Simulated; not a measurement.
**LuCd under changes of volume**

One of the cells (24.134 Å³/atom); the others are scaled copies at fixed shape and fractional positions:

```xyz
2
Lattice="3.6410 0.0000 0.0000 0.0000 3.6410 0.0000 0.0000 0.0000 3.6410" Properties=species:S:1:pos:R:3 pbc="T T T"
Lu    1.8205    1.8205    1.8205
Cd    0.0000    0.0000    0.0000
```

The cell comes from a database or a generator and needn't be the stable form of this composition.

| Property | Result |
| --- | --- |
| Program | unnamed code |
| Functional | PBE |
| Potentials or basis | all-electron LAPW, scalar-relativistic |
| Cutoff | 221 eV (chosen from the basis error) |
| Basis error allowed | 0.0005 eV/atom |
| k mesh | 7 × 7 × 7 |
| Occupations | fermi-dirac, width 0.05 eV |
| Spin | no spin polarisation |

```csv
volume (Å³/atom),energy over the lowest point (meV/atom),pressure (GPa)
22.686,38.34,6.5
23.169,21.51,4.7
23.651,9.86,3.1
24.134,?,?
24.617,0.00,0.3
25.099,0.90,-0.9
25.582,5.16,-1.9
```

Task: What does the run at 24.134 Å³/atom give?

Result: Energy over the lowest point 2.84 meV/atom; pressure 1.6 GPa.

Worked out: A Birch-Murnaghan fit of order 3 (a polynomial in V^(-2/3)) to the other rows has its minimum at 24.74 Å³/atom with B0 = V·E''(V) = 62 GPa and B' = 4.5. It gives 2.85 meV/atom at 24.134 Å³/atom, against the run's 2.84, and -dE/dV = 1.6 GPa, against 1.6.

Energies are extrapolated to zero smearing.

Run times: 7 timed runs behind this (PBE single point; inputs of 2 atoms) needed 15 to 16 s of wall time each (median 16 s), on one thread of Arm Neoverse N1. Launch command: `dft run input.yaml --threads 1 --pin off --max-ram 3072MiB --backend cpu --events-out ev --progress --plain --runs-dir out`. The hosts were shared, and the program was a development build.
